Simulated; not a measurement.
LaC2 under changes of volume

One of the cells (16.952 Å³/atom); the others are scaled copies at fixed shape and fractional positions:

```xyz
3
Lattice="-1.9670 1.9670 3.2860 1.9670 -1.9670 3.2860 1.9670 1.9670 -3.2860" Properties=species:S:1:pos:R:3 pbc="T T T"
La    0.0000    0.0000    0.0000
C     0.0000    0.0000    3.9235
C     0.0000    0.0000    2.6485
```

```yaml
Program: an electronic-structure code
Functional: PBEsol
Potentials_or_basis: all-electron LAPW, scalar-relativistic
Cutoff: 654 eV (chosen from the basis error)
Basis_error_allowed: 0.001 eV/atom
k_mesh: 10 × 10 × 10
Occupations: fermi-dirac, width 0.05 eV
Spin: no spin polarisation
```

```tsv
volume (Å³/atom)	energy over the lowest point (meV/atom)	pressure (GPa)	largest force (eV/Å)
15.935	?	?	?
16.274	6.41	4.3	2.356
16.613	0.33	1.5	1.803
16.952	0.00	-1.1	1.282
17.291	4.85	-3.4	0.791
17.630	14.37	-5.5	0.327
17.969	28.12	-7.4	0.110
```

Question: What does the run at 15.935 Å³/atom give?

Answer: Energy over the lowest point 18.84 meV/atom; pressure 7.5 GPa; largest force 2.943 eV/Å.

Worked out: A Birch-Murnaghan fit of order 3 (a polynomial in V^(-2/3)) to the other rows has its minimum at 16.80 Å³/atom with B0 = V·E''(V) = 127 GPa and B' = 4.1 at fixed shape and positions, which overstates the stiffness. It gives 18.86 meV/atom at 15.935 Å³/atom, against the run's 18.84, and -dE/dV = 7.5 GPa, against 7.5.

Energies are extrapolated to zero smearing.

Caveats: forces of over 1 eV/Å show positions far from the minimum, so gaps and moduli don't describe the material at rest (some runs).

Timing: 7 timed runs behind this (PBEsol single point; inputs of 3 atoms) needed 16 to 20 s of wall time each (median 17 s), on 4 threads of Intel Xeon 6975P-C (Granite Rapids). Launch command: `dft run input.yaml --threads 4 --pin off --max-ram 12288MiB --backend cpu --events-out ev --progress --plain --runs-dir out`. The hosts were shared with other jobs. The program was a development build.
